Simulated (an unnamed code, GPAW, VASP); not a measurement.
SiC: 3 runs at one level of theory

```
Si C
1.0
     0.00000    2.17900    2.17900
     2.17900    0.00000    2.17900
     2.17900    2.17900    0.00000
Si C
1 1
Direct
  0.00000 0.00000 0.00000
  0.75000 0.75000 0.75000
```

Alike in all runs: task single point; functional PBE; k mesh 10 × 10 × 10; occupations gaussian, width 0.022 eV; no spin polarisation; no spin-orbit coupling. Pressure is positive in compression and, in plane waves, holds the error of the finite cutoff.

```
                        program and potentials  plane-wave cutoff (eV)  notes  band gap (eV)  pressure (GPa)
    GPAW, GPAW PAW data sets (gpaw-data 1.2.1)                     800      -           1.35            4.51
unnamed code, all-electron LAPW, scalar-relativistic                       -      -           1.36            3.28
             VASP, PBE PAW files C, Si, 520 eV                     520      -           1.36            3.21
```

The band gap spans 1.35 (GPAW, GPAW PAW data sets (gpaw-data 1.2.1)) to 1.36 eV (unnamed code, all-electron LAPW, scalar-relativistic), with all-electron results at 1.36. The pressure spans 3.21 (VASP, PBE PAW files C, Si, 520 eV) to 4.51 GPa (GPAW, GPAW PAW data sets (gpaw-data 1.2.1)), with all-electron results at 3.28. The gap is indirect and read on the mesh alone.

The functional is the same throughout but for its coding, so the spread measures potentials, basis and numerics; runs on potential files found faulty are left out.

The three runs agree closely on the gap but less well on the pressure, where GPAW stands apart from the all-electron and VASP results. The gap separates valence states of mainly carbon 2p character from antibonding Si–C states, and both are evidently described almost alike by the different potentials. All three values lie well below the measured gap of cubic SiC. As the all-electron run shares this shortfall, it belongs to the functional: a semilocal Kohn–Sham gap lacks the derivative discontinuity of the exchange-correlation potential.

The positive pressures show that the cell, which is close to the experimental one, is smaller than PBE would prefer, in line with the functional's usual slight underbinding of such solids. Short, strong, polar covalent bonds make SiC stiff, so even a small mismatch in lattice constant produces a pressure of several GPa. The higher GPAW value probably stems from its data sets or numerics, and would correspond to only a small difference in equilibrium volume.

Time and hardware:

- GPAW: 1 thread of an Intel Xeon Platinum 8488C (Sapphire Rapids), started by `OMP_NUM_THREADS=1 python run.py`.
- unnamed code: 7.8 s of wall time on 1 thread of an Arm Neoverse V1, started by `dft run input.yaml --threads 1 --pin off --max-ram 3072MiB --backend cpu --events-out ev --progress --plain --runs-dir out`.
- VASP: 1 core of an Intel Xeon Platinum 8259CL (Skylake/Cascade Lake), started by `mpirun -np 1 vasp_std > vasp.out`.

Time is that of a single run on a shared host, so it is rough. A time includes anything else that the run computed. The unnamed code was a development build.
